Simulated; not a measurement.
**EuSe: computed DOS**

Space group Fm-3m (No. 225). a = 6.129 Å, b = 6.129 Å, c = 6.129 Å, α = 90.00°, β = 90.00°, γ = 90.00°
```json
{"atom": "Eu", "site": "4a", "symmetry": "m-3m", "x": "0.0000", "y": "0.0000", "z": "0.0000"}
{"atom": "Se", "site": "4b", "symmetry": "m-3m", "x": "0.5000", "y": "0.0000", "z": "0.0000"}
```

The runs use the primitive cell with vectors (0.000, 3.064, 3.064), (3.064, 0.000, 3.064), (3.064, 3.064, 0.000) Å, to which the k mesh refers.

The structure is cubic, space group Fm-3m (No. 225). Conventional cell: a = 6.129 Å, b = 6.129 Å, c = 6.129 Å, α = 90.00°, β = 90.00°, γ = 90.00°. Eu (site symmetry m-3m) has 6 Se at 3.06 Å as nearest neighbours. Se (site symmetry m-3m) has 6 Eu at 3.06 Å as nearest neighbours.

Structure from Materials Project entry mp-21009 (possibly hypothetical), not relaxed further.

Semilocal functionals without a Hubbard term describe localised f shells poorly; where the shell is localised, the real material differs.

Other magnetic orders may lie lower; this is the state that the run reached.

Spin–orbit coupling is left out, though it moves levels of the heavy atoms by tenths of an eV or more.

Level of theory: DFT, PBEsol, all-electron LAPW, scalar-relativistic.

Settings: a Γ-centred 9×9×9 k mesh, Fermi–Dirac smearing of 0.03 eV, basis error target 1 meV/atom, spin-polarised from start moments Eu1 7 μB, ending with a cell moment of 6.98 μB.

States per eV and cell, averaged over 0.6 eV, from -5.2 to 1.2 eV, with energies (bin centres) from the Fermi level; empty bins are left out. The partial columns, the largest 5 alone, are projections on Löwdin-orthogonalised atomic shells (those that the program's projection atoms carry: the occupied ones and, for some elements, an empty d or f shell; other empty shells have no column), summed over atoms of an element and both spins. Weights on diffuse s and p shells depend on that basis and aren't pure angular character.

```json
{"E (eV)": "-5.0", "spin-up": "0.26", "spin-down": "0.07", "Eu 4f": "0.00", "Se 4p": "0.19", "Eu 5d": "0.08", "Eu 6s": "0.04", "Se 4s": "0.00"}
{"E (eV)": "-4.4", "spin-up": "1.02", "spin-down": "0.84", "Eu 4f": "0.01", "Se 4p": "1.22", "Eu 5d": "0.34", "Eu 6s": "0.24", "Se 4s": "0.01"}
{"E (eV)": "-3.8", "spin-up": "0.93", "spin-down": "0.69", "Eu 4f": "0.01", "Se 4p": "1.22", "Eu 5d": "0.25", "Eu 6s": "0.09", "Se 4s": "0.01"}
{"E (eV)": "-3.2", "spin-up": "2.40", "spin-down": "2.56", "Eu 4f": "0.08", "Se 4p": "3.79", "Eu 5d": "0.98", "Eu 6s": "0.01", "Se 4s": "0.01"}
{"E (eV)": "-2.6", "spin-up": "0.38", "spin-down": "0.83", "Eu 4f": "0.05", "Se 4p": "1.01", "Eu 5d": "0.14", "Eu 6s": "0.00", "Se 4s": "0.00"}
{"E (eV)": "-2.0", "spin-up": "0.00", "spin-down": "0.01", "Eu 4f": "0.00", "Se 4p": "0.01", "Eu 5d": "0.00", "Eu 6s": "0.00", "Se 4s": "0.00"}
{"E (eV)": "-0.8", "spin-up": "0.11", "spin-down": "0.00", "Eu 4f": "0.04", "Se 4p": "0.00", "Eu 5d": "0.06", "Eu 6s": "0.00", "Se 4s": "0.00"}
{"E (eV)": "-0.2", "spin-up": "11.60", "spin-down": "0.01", "Eu 4f": "11.28", "Se 4p": "0.06", "Eu 5d": "0.25", "Eu 6s": "0.00", "Se 4s": "0.00"}
{"E (eV)": "0.4", "spin-up": "0.28", "spin-down": "0.16", "Eu 4f": "0.09", "Se 4p": "0.04", "Eu 5d": "0.30", "Eu 6s": "0.00", "Se 4s": "0.00"}
{"E (eV)": "1.0", "spin-up": "0.53", "spin-down": "0.31", "Eu 4f": "0.06", "Se 4p": "0.07", "Eu 5d": "0.64", "Eu 6s": "0.03", "Se 4s": "0.01"}
```

Task: Which of the resolved shells contributes most within 0.3 eV of the Fermi level?

Result: Eu 4f, with 97 % of all states there; Eu 5d follows with 2 %.

Task: Where is the centre of the filled Eu 4f states between -14 eV and the top of the filled states?

Result: -0.34 eV from the Fermi level.

Cost: the run behind this (2 atoms in its input) needed 33 s of wall time on one thread of AMD EPYC 9R45 (Zen 5). Command: `dft run input.yaml --threads 1 --pin off --max-ram 3072MiB --backend cpu --events-out ev --progress --plain --runs-dir out`. The host was shared, so the time is rough. The program was a development build.
